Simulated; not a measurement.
# In2Au (Fm-3m): further runs

Aim: see how the results for In2Au move with the level of theory and the settings. Levels: RPBE+D4, revPBE+D3(BJ), revPBE+D4, BLYP+D3(BJ). Tasks: relaxation of cell and atoms.

Program: an electronic-structure code. These are calculated values, not measurements. Logs are shortened: lines on timing, memory, paths and dates and some standing lists are left out, and cuts for length are marked.

## 1. The crystal as given

It takes space group Fm-3m (No. 225, cubic). Conventional cell: a = 6.502 Å, b = 6.502 Å, c = 6.502 Å, α = 90.00°, β = 90.00°, γ = 90.00°. Around Au (site symmetry m-3m) lie 8 In at 2.82 Å. Around In (site symmetry -43m) lie 4 Au at 2.82 Å.

## 2. Relaxation of cell and atoms, RPBE+D4

The input, input.yaml:

```yaml
crystal:
  lattice:
    - [0.0, 3.251, 3.251]
    - [3.251, 0.0, 3.251]
    - [3.251, 3.251, 0.0]
  atoms:
    - { symbol: Au, position: [0.0, 0.0, 0.0] }
    - { symbol: In, position: [0.75, 0.75, 0.75] }
    - { symbol: In, position: [0.25, 0.25, 0.25] }
hamiltonian:
  xc: rpbe
  pseudopotentials: { kind: paw }
  dispersion: d4
kpoints:
  mp_grid: { grid: [7, 7, 7] }
scf:
  occupations: { method: fermi_dirac, width: 0.05 }
output:
  forces: true
  stress: true
  write_density: true
  write_potential: true
  elf: true
  volumetric_format: npy
relax:
  f_tol: 0.01
  max_steps: 40
  cell: { stress_tol: 0.05 }
```

Potentials or basis: built-in PAW.

The run is started by

```bash
> dft run input.yaml --threads 2 --pin off --max-ram 5632MiB --backend cpu --events-out ev --progress --plain --runs-dir out
```

The log of the run:

```text
Warning: RAYON_NUM_THREADS=2 ignored (pool sized by the plan → 2); use --threads N
Engine: dft, x86_64-unknown-linux-gnu
Pseudopotentials: kind: paw
Pseudopotential: Au, paw, valence charge 19, recommended cutoff 420 eV (normal), Au.paw
Pseudopotential: In, paw, valence charge 13, recommended cutoff 420 eV (normal), In.paw
Functional definition: RPBE
  parameter kappa = 0.804
  parameter beta = 0.06672455060314922
  exchange = rpbe_x(kappa = kappa, mu = beta*pi^2/3)
  correlation = pbe_c(beta = beta)
Crystal: 3 atoms, lattice volume = 68.720 Å³
Basis set: ecut = 420 eV, 1363 PW (Γ), exchange–correlation on 64×64×64 points (8 copies of the dense FFT grid, shifted against one another)
Bands: 27, of which v1, the nominal top of the filled ones, is band 23 counted from 1 (22 counted from 0)
Symmetry: 48 space group operations
Space group: Fm-3m (ITA 225), of the structure as read, at distance tolerance 4.1e-5 Å
k-points: 20 of 343
Non-local potential: Au, projectors of the file, l = 0: 3, l = 1: 2, l = 2: 2, l = 3: 1
Non-local potential: In, projectors of the file, l = 0: 2, l = 1: 2, l = 2: 2, l = 3: 2
PAW form: soft (Blöchl's): semilocal exchange-correlation on the pseudo side does not see the compensation charge
PAW frozen core: Au, regenerated for the run's functional, and the local potential with it (the file was generated under x = pbe(κ = 0.804, μ = 0.2195149727645171), c = pbe(β = 0.06672455060314922))
PAW frozen core: In, regenerated for the run's functional, and the local potential with it (the file was generated under x = pbe(κ = 0.804, μ = 0.2195149727645171), c = pbe(β = 0.06672455060314922))
PAW one-centre angular grid: Au, 590 points (default); XC on 64 Gauss nodes
PAW one-centre angular grid: In, 590 points (default); XC on 64 Gauss nodes
Initial density: superposition of atomic densities (neutral atoms: chi_scale 0, normalization atom), corrected by the library's trained network
Initial wavefunctions: pseudopotential atomic-orbital guess
Functional: x = rpbe, c = pbe(β = 0.06672455060314922)
SCF iter   1: F=—  HF=-24378.831282 eV  |F-HF|=—  |Δ(HF+E_count)|=         —  Δρ=3.74e-3  dr2=8.61e-3  ethr=1.77e-3  ⟨swp⟩=6.0  Hψ=2208  notcnv=0
preconditioner: auto → LDOS  [metal: Δε(μ)=0.044 eV  Ē_g=14.029 eV  σ=0.050 eV  W_gap=0.21  n_scr=14 (ndim 8)  ℏωp=27.2 eV  f_vac=0.044  D(μ)=1.83/eV (n_scr^D=14)  β→1.0]
SCF iter   2: F=—  HF=-24378.831817 eV  |F-HF|=—  |Δ(HF+E_count)|=   5.36e-4  Δρ=3.26e-3  dr2=5.97e-3  ethr=1.91e-5  ⟨swp⟩=2.0  Hψ=1203  notcnv=0  defer=4
SCF iter   3: F=—  HF=-24378.829447 eV  |F-HF|=—  |Δ(HF+E_count)|=   2.37e-3  Δρ=2.75e-4  dr2=7.73e-5  ethr=1.33e-5  ⟨swp⟩=2.0  Hψ=912  notcnv=0  defer=4
SCF iter   4: F=—  HF=-24378.829478 eV  |F-HF|=—  |Δ(HF+E_count)|=   3.04e-5  Δρ=1.17e-4  dr2=7.85e-6  ethr=1.72e-7  ⟨swp⟩=2.0  Hψ=702  notcnv=0  defer=4
SCF iter   5: F=—  HF=-24378.829477 eV  |F-HF|=—  |Δ(HF+E_count)|=   5.89e-7  Δρ=3.21e-5  dr2=6.45e-7  ethr=1.74e-8  ⟨swp⟩=2.0  Hψ=982  notcnv=0  defer=4
SCF iter   6: F=-24378.829477 eV  HF=-24378.829477 eV  |F-HF|=1.04e-8  |Δ(HF+E_count)|=   3.15e-8  Δρ=4.54e-6  dr2=1.72e-8  ethr=2.22e-10  ⟨swp⟩=8.7  Hψ=3502  notcnv=0
SCF 1 converged in 6 iterations: F = -24378.829477 eV  dr2 = 1.72e-8
relax step   1: F+E_penalty+E_count = -24378.82947711 eV  Δ(F+E_penalty+E_count) = +0.000e0 eV  max|allowed force component| = 2.776e-17 eV/Å  Δτ_max = 0.0000 Å  P = +2.910 GPa  Ω = 68.720 Å³  (6 SCF iters, dr2 threshold 1.00e-7 eV, accepted)
Crystal: 3 atoms, lattice volume = 73.657 Å³
[... 22 lines left out ...]
SCF iter   6: F=-24378.856888 eV  HF=-24378.856888 eV  |F-HF|=1.12e-8  |Δ(HF+E_count)|=   1.16e-7  Δρ=4.96e-6  dr2=8.91e-9  ethr=6.67e-10  ⟨swp⟩=8.2  Hψ=3491  notcnv=0
SCF 3 converged in 6 iterations: F = -24378.856888 eV  dr2 = 8.91e-9
relax step   3: F+E_penalty+E_count = -24378.85688779 eV  Δ(F+E_penalty+E_count) = -6.410e-3 eV  max|allowed force component| = 7.016e-17 eV/Å  Δτ_max = 0.0000 Å  P = -0.075 GPa  Ω = 72.175 Å³  energy of the carried Pulay correction = -1.476e-3 eV  (6 SCF iters, dr2 threshold 3.00e-7 eV, accepted)
Crystal: 3 atoms, lattice volume = 72.075 Å³
iter 1 solved again at ethr=5.07e-8 eV; its pass at ethr=3.10e-3 eV (dr2=2.28e-5 eV) is discarded
SCF iter   1: F=—  HF=-24378.856960 eV  |F-HF|=—  |Δ(HF+E_count)|=         —  Δρ=1.67e-4  dr2=3.42e-5  ethr=5.07e-8  ⟨swp⟩=2.0  Hψ=2605  notcnv=0
preconditioner: auto → LDOS  [metal: Δε(μ)=0.079 eV  Ē_g=13.718 eV  σ=0.050 eV  W_gap=0.38  n_scr=14 (ndim 8)  ℏωp=26.6 eV  f_vac=0.047  D(μ)=1.68/eV (n_scr^D=14)  β→1.0]
SCF iter   2: F=—  HF=-24378.856964 eV  |F-HF|=—  |Δ(HF+E_count)|=   3.96e-6  Δρ=1.47e-4  dr2=1.44e-5  ethr=5.07e-8  ⟨swp⟩=2.0  Hψ=967  notcnv=0
SCF iter   3: F=—  HF=-24378.856966 eV  |F-HF|=—  |Δ(HF+E_count)|=   2.60e-6  Δρ=2.68e-5  dr2=8.26e-7  ethr=3.20e-8  ⟨swp⟩=2.0  Hψ=963  notcnv=0
SCF iter   4: F=—  HF=-24378.856952 eV  |F-HF|=—  |Δ(HF+E_count)|=   1.43e-5  Δρ=5.52e-6  dr2=2.95e-8  ethr=1.83e-9  ⟨swp⟩=2.0  Hψ=671  notcnv=0
SCF iter   5: F=-24378.856952 eV  HF=-24378.856952 eV  |F-HF|=1.53e-9  |Δ(HF+E_count)|=   3.84e-9  Δρ=2.15e-6  dr2=2.16e-9  ethr=3.14e-11  ⟨swp⟩=7.9  Hψ=3128  notcnv=0
SCF 4 converged in 5 iterations: F = -24378.856952 eV  dr2 = 2.16e-9
relax step   4: F+E_penalty+E_count = -24378.85695181 eV  Δ(F+E_penalty+E_count) = -6.401e-5 eV  max|allowed force component| = 1.419e-16 eV/Å  Δτ_max = 0.0000 Å  P = +0.002 GPa  Ω = 72.075 Å³  energy of the carried Pulay correction = -1.435e-3 eV  (5 SCF iters, dr2 threshold 1.41e-8 eV, accepted)
Initial wavefunctions: pseudopotential atomic-orbital guess (no wavefunctions were taken with the density)
iter 1 solved again at ethr=2.15e-8 eV; its pass at ethr=3.10e-3 eV (dr2=9.66e-6 eV) is discarded
SCF iter   1: F=—  HF=-24378.858078 eV  |F-HF|=—  |Δ(HF+E_count)|=         —  Δρ=1.63e-4  dr2=1.89e-6  ethr=2.15e-8  ⟨swp⟩=3.8  Hψ=3815  notcnv=0
preconditioner: auto → LDOS  [metal: Δε(μ)=0.080 eV  Ē_g=13.719 eV  σ=0.050 eV  W_gap=0.38  n_scr=14 (ndim 8)  ℏωp=26.6 eV  f_vac=0.047  D(μ)=1.67/eV (n_scr^D=14)  β→1.0]
SCF iter   2: F=—  HF=-24378.858296 eV  |F-HF|=—  |Δ(HF+E_count)|=   2.18e-4  Δρ=4.50e-5  dr2=9.46e-7  ethr=4.20e-9  ⟨swp⟩=2.0  Hψ=986  notcnv=0
SCF iter   3: F=—  HF=-24378.858295 eV  |F-HF|=—  |Δ(HF+E_count)|=   7.89e-7  Δρ=1.15e-5  dr2=6.11e-8  ethr=2.10e-9  ⟨swp⟩=2.0  Hψ=905  notcnv=0
SCF iter   4: F=—  HF=-24378.858296 eV  |F-HF|=—  |Δ(HF+E_count)|=   3.36e-7  Δρ=1.78e-6  dr2=1.27e-9  ethr=1.36e-10  ⟨swp⟩=2.0  Hψ=905  notcnv=0
SCF iter   5: F=—  HF=-24378.858296 eV  |F-HF|=—  |Δ(HF+E_count)|=   1.21e-8  Δρ=5.47e-7  dr2=2.27e-10  ethr=2.82e-12  ⟨swp⟩=2.0  Hψ=907  notcnv=0
SCF iter   6: F=-24378.858296 eV  HF=-24378.858296 eV  |F-HF|=7.28e-12  |Δ(HF+E_count)|=  2.36e-10  Δρ=8.06e-8  dr2=7.59e-12  ethr=1.00e-12  ⟨swp⟩=4.7  Hψ=2617  notcnv=0
SCF 5 converged in 6 iterations: F = -24378.858296 eV  dr2 = 7.59e-12
relax step   5: F+E_penalty+E_count = -24378.85829556 eV  Δ(F+E_penalty+E_count) = -1.344e-3 eV  max|allowed force component| = 3.701e-17 eV/Å  Δτ_max = 0.0000 Å  P = -0.009 GPa  Ω = 72.075 Å³  stress off target by 8.77e-3 GPa  SCF on the basis re-selected at this cell (its energy is not comparable with the rows above)  (6 SCF iters)
basis re-selected at this cell: Δ(F+E_penalty+E_count) = -1.344e-3 eV, ΔP = -0.011 GPa vs the last step (what re-selecting the basis moved, of the pressure what is left beyond the Pulay correction that the steps carried, after the strain that the cell walked since its last selection, with what the two solves' SCF thresholds leave and, on support functions, any second-order correction that the steps lacked; it is no measure of the basis error at this ecutwfc). This SCF's stress stands 8.77e-3 GPa from its target on what of the cell is left free (relax.cell.stress_tol is 5.00e-2 GPa) and its largest allowed force component is 3.70e-17 eV/Å (relax.f_tol is 1.00e-2 eV/Å): within both
SCF converged after 6 iterations
Free energy (F): -24378.858296 eV
Harris-Foulkes:  -24378.858296 eV  (|F-HF|=7.28e-12)
Internal energy: -24378.845333 eV  (E = F + TS)
E sigma→0 (E₀):  -24378.851814 eV
Entropy (-TS):   -0.012962 eV (-4.321 meV/atom)
Fermi energy:    12.351752 eV
--- Per-component energies (eV) ---
  E_band       = -374.700519
  E_kinetic    = 1089.660221
  E_local      = -4783.992503  (includes V_loc(G=0)·N_el)
  E_nonlocal   = 803.786914
  E_hartree    = 1977.177071
  E_xc         = -661.225348
  E_vxc        = -474.710504  (∫ρ·V_xc dr)
  E_paw        = -18044.367141  (= ΣΔE_a)
  E_vpaw       = -963.800354  (= ΣTr[D̂ρ^β])
  E_aug_tail   = 0.001523  (compensation charges beyond the density's cutoff)
  E_ewald      = -4757.780869
  E_disp       = -2.192708  (pairwise vdW)
  E_core_change = 0.087508  (= ΣΔE_core)
  E_smearing   = -0.012962  (= −TS)
  E_closure    = -0.000000  (closes the sum)
  Σ components = -24378.858296   (vs F -24378.858296, Δ=0.00e0)
--- Forces (eV/Å), atoms counted from 1 ---
  atom   1  Au    -0.00000000     0.00000000    -0.00000000
  atom   2  In     0.00000000     0.00000000    -0.00000000
  atom   3  In     0.00000000    -0.00000000     0.00000000
  max |Σ_I F_I| component: 3.70e-17 eV/Å
--- Stress (GPa, compression-positive) ---
       -0.008768       0.000000       0.000000
        0.000000      -0.008768       0.000000
        0.000000       0.000000      -0.008768
  P = ⅓ Tr σ = -0.0088 GPa (-0.088 kbar)
--- Band table (eV; the first three rows and the last of 20) ---
  k-point 0: bands = ["-93.9306", "-45.3756", "-45.3756", "-45.3756", "-2.5624", "-2.5624", "-2.4279", "-2.4279", "-2.4279", "-2.1875", "-2.1875", "-2.1875", "-2.0140", "-2.0140", "2.6820", "6.8874", "6.8874", "6.8874", "7.6707", "7.6707", "12.4646", "15.3039", "15.3039", "15.3039", "15.9709", "15.9709", "15.9709"]
  k-point 1: bands = ["-93.9306", "-45.3756", "-45.3756", "-45.3756", "-2.5359", "-2.5359", "-2.4265", "-2.4154", "-2.4154", "-2.1982", "-2.1982", "-2.1931", "-2.0429", "-2.0429", "2.9162", "6.7359", "6.9468", "6.9468", "7.6495", "7.6495", "11.8957", "13.6749", "14.5526", "14.5526", "16.0337", "16.4325", "16.4325"]
  k-point 2: bands = ["-93.9306", "-45.3757", "-45.3756", "-45.3756", "-2.4621", "-2.4621", "-2.4097", "-2.3803", "-2.3803", "-2.2293", "-2.2293", "-2.2209", "-2.1218", "-2.1218", "3.5849", "6.4261", "7.0647", "7.0647", "7.6287", "7.6287", "9.7958", "13.6040", "13.7384", "13.7384", "15.6995", "16.1879", "16.1879"]
  k-point 19: bands = ["-93.9306", "-45.3757", "-45.3757", "-45.3756", "-2.4354", "-2.4289", "-2.4201", "-2.3600", "-2.2988", "-2.2895", "-2.2593", "-2.2130", "-2.1797", "-2.1450", "5.8596", "6.1128", "7.0356", "7.2926", "7.4818", "7.7845", "8.3862", "8.7998", "10.7061", "14.7331", "16.6414", "17.2745", "18.6107"]
--- Relaxed structure (4 steps of the walk, 4 accepted, 1 SCFs on fresh bases) ---
  F+E_penalty+E_count = -24378.85829556 eV   max|allowed force component| = 3.701e-17 eV/Å   (the final SCF, on the basis selected at the relaxed cell)
  cell:  # Å, volume = 72.0746 Å³
    - [-1.017084026878768e-34, 3.303067811771639, 3.303067811771639]
    - [3.303067811771639, -3.067175118239103e-34, 3.303067811771639]
    - [3.303067811771639, 3.303067811771639, 9.808591163324012e-34]
  atoms:
    - { symbol: Au, position: [1.4296042578235852e-35, -1.5324534850051382e-35, 1.0830023622217519e-34] }
    - { symbol: In, position: [0.75, 0.75, 0.75] }
    - { symbol: In, position: [0.24999999999999997, 0.24999999999999997, 0.24999999999999997] }
```

Run time: 3.6 s. Hardware: 2 threads of Intel Xeon Platinum 8488C (Sapphire Rapids), shared host; peak memory 0.45 GiB.

What came out:

```yaml
Free_energy: -24378.8583 eV
Relaxed_volume: 24.02 Å³/atom
Relaxed_cell: a = 4.671 Å, b = 4.671 Å, c = 4.671 Å, α = 60.00°, β = 60.00°, γ = 60.00°
Space_group_after_relaxing_to_0.05_Å: Fm-3m (No. 225)
Energy_gained_by_relaxing: 9.6 meV/atom
Ionic_steps: 5
Pressure_after_relaxing: 0.0 GPa
Band_gap_on_the_k_mesh: none (metal or under the smearing width)
```

The path:
```csv
step,energy change (eV),largest force (eV/Å),volume (Å³)
1,0.0000,0.0000,68.72
2,-0.0210,0.0000,73.66
3,-0.0274,0.0000,72.17
4,-0.0275,0.0000,72.07
5,-0.0288,0.0000,72.07
```

Final structure:
```yaml
crystal:
  lattice:
    - [0.00000, 3.30307, 3.30307]
    - [3.30307, 0.00000, 3.30307]
    - [3.30307, 3.30307, 0.00000]
  atoms:
    - { symbol: Au, position: [0.00000, 0.00000, 0.00000] }
    - { symbol: In, position: [0.75000, 0.75000, 0.75000] }
    - { symbol: In, position: [0.25000, 0.25000, 0.25000] }
```

Levels at points of the mesh, in eV from the Fermi level:
| k point | band 19 | band 20 | band 21 | band 22 | band 23 | band 24 | band 25 | band 26 |
| --- | --- | --- | --- | --- | --- | --- | --- | --- |
| (0.00, 0.00, 0.00) | -4.68 | -4.68 | 0.11 | 2.95 | 2.95 | 2.95 | 3.62 | 3.62 |

Caveat: the plane-wave basis is chosen anew once the cell has moved, so the energies of steps on either side of that aren't comparable; pairwise dispersion overbinds metals, which lowers pressure and volume; the PAW data sets come from PBE, with cores solved anew for the run's functional, which leaves a small shift of forces and pressure.

(Continued in part 2 of 2.)
